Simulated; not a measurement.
The system is Ti3Nb.

```
Nb Ti
1.0
     4.13343    0.00000    0.00000
     0.00000    4.13343    0.00000
     0.00000    0.00000    4.13343
Nb Ti
1 3
Direct
  0.00000 0.00000 0.00000
  0.50000 0.50000 0.00000
  0.50000 0.00000 0.50000
  0.00000 0.50000 0.50000
```

The cell comes from a database or a generator and needn't be the stable form of this composition.

- Program: an electronic-structure code
- Task: relaxation of cell and atoms
- Functional: BLYP
- Potentials or basis: built-in PAW
- Cutoff: 420 eV (not typed: the program's choice for these potentials)
- k mesh: 7 × 7 × 7
- Occupations: fermi-dirac, width 0.05 eV
- Spin: no spin polarisation

At the start: volume 17.66 Å³/atom.

Problem. Where does the relaxation end?

Solution. It ends after 4 steps and the volume is 18.09 Å³/atom (+2.5 %); space group Pm-3m (No. 221, to 0.05 Å).

The path:
| step | energy change (eV) | largest force (eV/Å) | volume (Å³) |
| --- | --- | --- | --- |
| 1 | 0.0000 | 0.0000 | 70.62 |
| 2 | -0.0153 | 0.0000 | 72.46 |
| 3 | -0.0154 | 0.0000 | 72.37 |
| 4 | -0.0157 | 0.0000 | 72.37 |

Final structure:
```yaml
crystal:
  lattice:
    - [4.16730, 0.00000, 0.00000]
    - [0.00000, 4.16730, 0.00000]
    - [0.00000, 0.00000, 4.16730]
  atoms:
    - { symbol: Nb, position: [0.00000, 0.00000, 0.00000] }
    - { symbol: Ti, position: [0.50000, 0.50000, 0.00000] }
    - { symbol: Ti, position: [0.50000, 0.00000, 0.50000] }
    - { symbol: Ti, position: [0.00000, 0.50000, 0.50000] }
```

Caveat: the plane-wave basis is chosen anew once the cell has moved, so the energies of steps on either side of that aren't comparable; the PAW data sets come from PBE, with cores solved anew for the run's functional, which leaves a small shift of forces and pressure.

Run time: the BLYP cell relaxation behind this (4 atoms in its input) took 8.5 s (wall time) on 2 threads of Arm Neoverse V1, with a peak memory of 0.34 GiB. Launch command: `dft run input.yaml --threads 2 --pin off --max-ram 5632MiB --backend cpu --events-out ev --progress --plain --runs-dir out`. The host was shared, so the time is rough. The program was a development build.
